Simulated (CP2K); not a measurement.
## AlNi under changes of volume

One of the cells (11.956 Å³/atom); the others are scaled copies at fixed shape and fractional positions:

```xyz
2
Lattice="2.8810 0.0000 0.0000 0.0000 2.8810 0.0000 0.0000 0.0000 2.8810" Properties=species:S:1:pos:R:3 pbc="T T T"
Ni    1.4405    1.4405    1.4405
Al    0.0000    0.0000    0.0000
```

| Quantity | Value |
| --- | --- |
| Program | CP2K 2026.2 |
| Functional | LDA |
| Potentials or basis | GTH_POTENTIALS Ni GTH-PADE-q18, Al GTH-PADE-q3; TZVP-MOLOPT-SR-GTH, TZVP-MOLOPT-PBE-GTH basis |
| Density cutoff | 8163 eV |
| k mesh | 9 × 9 × 9 |
| Occupations | fermi-dirac, width 0.0259 eV |
| Spin | collinear spin, ferromagnetic start |
| Starting moments | [1.0, 0.0] μB |

```tsv
volume (Å³/atom)	energy over the lowest point (meV/atom)	pressure (GPa)
11.239	0.00	0.0
11.478	2.96	-3.8
11.717	11.26	-7.2
11.956	24.34	-10.2
12.196	41.68	-12.9
12.435	?	?
12.674	87.35	-17.5
```

Problem. What does the run at 12.435 Å³/atom give?

Solution. Energy over the lowest point 62.82 meV/atom; pressure -15.3 GPa.

Worked out: A Birch-Murnaghan fit of order 3 (a polynomial in V^(-2/3)) to the other rows has its minimum at 11.23 Å³/atom, just outside them, with B0 = V·E''(V) = 188 GPa and B' = 4.3. It gives 62.82 meV/atom at 12.435 Å³/atom, against the run's 62.82, and -dE/dV = -15.3 GPa, against -15.3.

Energies are extrapolated to zero smearing.

Caveats: the basis of atomic orbitals isn't converged, which shifts pressures, moduli and gaps.

Timing: 7 timed runs behind this (LDA single point; inputs of 2 atoms) took 72 s to 1.7 min of wall time each (median 94 s), on one thread of Arm Neoverse V2. Launch command: `OMP_NUM_THREADS=1 cp2k.psmp -i alni_eos.inp -o alni_eos.out`. The hosts were shared, so the times are rough.
